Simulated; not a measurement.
CuCl: the effect of target pressure

CuCl:

```xyz
4
Lattice="3.9100 0.0000 0.0000 -1.9550 3.3862 0.0000 0.0000 0.0000 6.4200" Properties=species:S:1:pos:R:3 pbc="T T T"
Cu    1.9550    1.1287    3.2100
Cu    0.0000    2.2574    0.0000
Cl    1.9550    1.1287    5.6817
Cl    0.0000    2.2574    2.4717
```

Alike in all runs:

- Program: an electronic-structure code
- Task: relaxation of cell and atoms
- Functional: PBEsol
- Potentials or basis: all-electron LAPW, scalar-relativistic
- Basis error allowed: 0.002 eV/atom
- k mesh: 8 × 8 × 4
- Occupations: fermi-dirac, width 0.05 eV
- Spin: no spin polarisation

Each run relaxes the cell or the atoms first.

```tsv
target pressure	relaxed volume (Å³/atom)	gap on the mesh (eV)
0 GPa	18.51	0.60
5 GPa	17.27	0.77
10 GPa	?	?
20 GPa	14.60	1.23
30 GPa	13.56	1.13
```

What does the run with target pressure 10 GPa give?

Relaxed volume 16.28 Å³/atom; gap on the mesh 0.98 eV.

Worked out: In Murnaghan's law V^(-B') rises as a straight line in P. The other rows fit best with B' = 2.6, V0 = 18.53 Å³/atom and B0 = 62 GPa, which gives 16.19 Å³/atom at 10 GPa, against the run's 16.28. A parabola through the other rows of the gap on the mesh, of slope 0.0315 eV per GPa there, gives 1.01 eV, against the run's 0.98.

Caveats: the volume moved by over 15 % (some runs).

A k mesh can miss the band edges.

Cost: 5 timed runs behind this (PBEsol cell relaxation; inputs of 4 atoms) took 70 s to 3.4 min of wall time each (median 2 min), on 2 threads of Intel Xeon Platinum 8375C (Ice Lake). Launch command: `dft run input.yaml --threads 2 --pin off --max-ram 8192MiB --backend cpu --events-out ev --progress --plain --runs-dir out`. The hosts were shared, so the times are rough. The program was a development build.
